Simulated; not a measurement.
**SnTePbSe: what symmetry allows forces and stress to be**

```yaml
crystal:
  lattice:
    - [2.29469, 1.32484, 7.60559]
    - [-2.29469, 1.32484, 7.60559]
    - [0.00000, -2.64968, 7.60559]
  atoms:
    - { symbol: Sn, position: [0.49389, 0.49389, 0.49389] }
    - { symbol: Te, position: [0.24671, 0.24671, 0.24671] }
    - { symbol: Pb, position: [0.00748, 0.00748, 0.00748] }
    - { symbol: Se, position: [0.75193, 0.75193, 0.75193] }
```

Computed with DFT PBE, scalar-relativistic, plane waves, PAW.

Plane waves to 420 eV, a k mesh through Γ of 9×9×9 on the computed 4-atom cell and Gaussian smearing (0.05 eV); no spin polarisation.

This distorted cell has space group R3m, with 6 operations.

Question: Without a calculation: in which directions can each atom feel a force?

Answer: A force must be left unchanged by every operation that keeps its atom in place, so it lies in the space that those operations leave fixed. Atoms that the group maps onto each other feel forces of one size.
```json
{"atom": "Sn1", "site symmetry": "3m", "operations at the site": "6", "equivalent to atom": "1", "allowed force (Cartesian)": "along (0.00, 0.00, 1.00)"}
{"atom": "Te2", "site symmetry": "3m", "operations at the site": "6", "equivalent to atom": "2", "allowed force (Cartesian)": "along (0.00, 0.00, 1.00)"}
{"atom": "Pb3", "site symmetry": "3m", "operations at the site": "6", "equivalent to atom": "3", "allowed force (Cartesian)": "along (0.00, 0.00, 1.00)"}
{"atom": "Se4", "site symmetry": "3m", "operations at the site": "6", "equivalent to atom": "4", "allowed force (Cartesian)": "along (0.00, 0.00, 1.00)"}
```

That leaves 4 independent force components of 12, tied by 1 condition that the forces sum to zero, so 3 remain. A relaxation in this cell that keeps the symmetry moves the atoms in these directions alone.

Question: And the stress tensor?

Answer: It must be invariant under the point group, which leaves 2 independent components: yz, xz, xy vanish; xx = yy.

Question: Do the computed values obey this?

Answer: Yes. Forces (eV/Å):
```
Sn1  0.000  0.000  0.226
Te2  0.000  0.000 -0.044
Pb3  0.000  0.000 -0.127
Se4  0.000  0.000 -0.056
```

Stress (GPa, compression positive, xx yy zz yz xz xy): -3.22 -3.22 -3.73 0.00 0.00 0.00. The program imposes the same operations on density, forces and stress, so this confirms the analysis and is no independent test of the calculation.

Spin–orbit coupling is left out, which can shift energies with elements as heavy as these.

Timing: the PBE single point behind this (4 atoms in its input) took 60 s on one thread (processor not recorded). The program was a development build.
